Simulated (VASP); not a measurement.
Write the native input for VASP 6.6.1 that does the following.

| Property | Result |
| --- | --- |
| Task | relaxation of cell and atoms |
| Functional | PBE |
| Dispersion | D3(BJ) |
| Potentials or basis | VASP PAW PBE potentials, release 64 (Ti_sv, Pt) |
| Cutoff | 600 eV |
| k mesh | 8 × 8 × 8 |
| Occupations | methfessel-paxton, width 0.1 eV |
| Spin | no spin polarisation |
| Further INCAR settings | ALGO = Normal; EDIFF = 1e-06; IBRION = 2; EDIFFG = -0.01; NSW = 90; ISIF = 3 |

The structure of Ti3Pt lies in POSCAR:

```
Ti3Pt
1.0
    5.0300000000      0.0000000000      0.0000000000
    0.0000000000      5.0300000000      0.0000000000
    0.0000000000      0.0000000000      5.0300000000
Ti Pt
6 2
Direct
    0.2500000000      0.0000000000      0.5000000000
    0.5000000000      0.7500000000      0.0000000000
    0.7500000000      0.0000000000      0.5000000000
    0.5000000000      0.2500000000      0.0000000000
    0.0000000000      0.5000000000      0.7500000000
    0.0000000000      0.5000000000      0.2500000000
    0.0000000000      0.0000000000      0.0000000000
    0.5000000000      0.5000000000      0.5000000000
```

The input as run:

INCAR

```
SYSTEM = Ti3Pt
  ALGO = Normal
  EDIFF = 1E-6
  EDIFFG = -0.01
  ENCUT = 600
  GGA = PE
  IBRION = 2
  ISIF = 3
  ISMEAR = 1
  IVDW = 12
  KPAR = 2
  LASPH = .True.
  LCHARG = .False.
  LREAL = .False.
  LWAVE = .False.
  NELM = 80
  NSW = 90
  PREC = Accurate
  SIGMA = 0.1
```

KPOINTS

```
k-points
0
Gamma
  8 8 8
  0 0 0
```

Potentials or basis: VASP PAW PBE potentials, release 64 (Ti_sv, Pt).

Run with:

```console
$ cat potpaw_PBE.64/Ti_sv/POTCAR potpaw_PBE.64/Pt/POTCAR > POTCAR
$ mpirun -np 2 vasp_std > vasp.out
```

It gave:

| Property | Result |
| --- | --- |
| Relaxed volume | 15.33 Å³/atom |
| Relaxed cell | a = 4.968 Å, b = 4.968 Å, c = 4.968 Å, α = 90.00°, β = 90.00°, γ = 90.00° |
| Space group after relaxing (to 0.05 Å) | Pm-3n (No. 223) |
| Energy gained by relaxing | 11.3 meV/atom |
| Ionic steps | 3 |
| Pressure after relaxing | 0.0 GPa |
| Band gap on the k mesh | none (metal or under the smearing width) |
| Dispersion energy per atom | -0.702 eV |

Caveat: pairwise dispersion overbinds metals, which lowers pressure and volume.

Run time: 13 min on 2 MPI ranks on Intel(R) Xeon(R) Platinum 8175M CPU @ 2.50GHz (Skylake/Cascade Lake) (shared host), peak memory 0.41 GiB a rank.
